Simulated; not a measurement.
## Relaxing CdAu

Theory: DFT PBE, scalar-relativistic, plane waves, PAW. Settings: 420 eV cutoff, 12×12×12 k-mesh, Gaussian smearing of 0.10 eV, no spin polarisation.

What was changed: biaxial strain in the a-b plane, c and atoms relaxed: -1.5 %.

Spin–orbit coupling is left out, which can shift energies with elements as heavy as these.

Input:

```yaml
crystal:
  lattice:
    - [3.337425254, 0.0, 0.0]
    - [0.0, 3.337425254, 0.0]
    - [0.0, 0.0, 3.4187432297]
  atoms:
    - { symbol: Cd, position: [0.5, 0.5, 0.5] }
    - { symbol: Au, position: [0.0, 0.0, 0.0] }
basis:
  ecutwfc: 420
kpoints:
  mp_grid: { grid: [12, 12, 12] }
hamiltonian:
  xc: pbe
scf:
  occupations: { method: gaussian, width: 0.1 }
output:
  forces: true
  stress: true
  eigenvalues: true
relax:
  adjacent_minimum: "off"
  f_tol: 0.008
  max_steps: 40
  cell: { stress_tol: 0.015, fix: [a, b, gamma] }
```

F is the free energy. Steps run on the plane waves of an earlier cell, but the last one, and at times one on the way, on a freshly chosen basis, so a repeated geometry can differ a little in energy. The held parts of the cell keep their stress, so P needn't end at zero.

Steps:

```
step F − F(1) (eV) largest force component (eV/Å) V (Å³/atom) P (GPa)
   1         0.0000                           0.000       19.040     2.04
   2        -0.0033                           0.000       19.475    -0.15
   3        -0.0039                           0.000       19.365     0.37
   4        -0.0039                           0.000       19.361     0.39
   5        -0.0042                           0.000       19.361     0.39
```

Relaxed structure:

```cif
data_structure
_symmetry_space_group_name_H-M 'P 1'
_symmetry_Int_Tables_number 1
_cell_length_a 3.3374
_cell_length_b 3.3374
_cell_length_c 3.4765
_cell_angle_alpha 90.000
_cell_angle_beta 90.000
_cell_angle_gamma 90.000
_cell_volume 38.72
loop_
_atom_site_label
_atom_site_type_symbol
_atom_site_fract_x
_atom_site_fract_y
_atom_site_fract_z
_atom_site_occupancy
Cd1 Cd 0.50000 0.50000 0.50000 1
Au1 Au 0.00000 0.00000 0.00000 1
```

Symmetry: P4/mmm, No. 123, tetragonal system. Conventional cell: a = 3.337 Å, b = 3.337 Å, c = 3.476 Å, α = 90.00°, β = 90.00°, γ = 90.00°. Around Cd (site symmetry 4/mmm) lie 8 Au at 2.93 Å and 4 Cd at 3.34 Å. Au (site symmetry 4/mmm) is surrounded by 8 Cd at 2.93 Å and 4 Au at 3.34 Å.

The run converged. The run took about 70 core-seconds.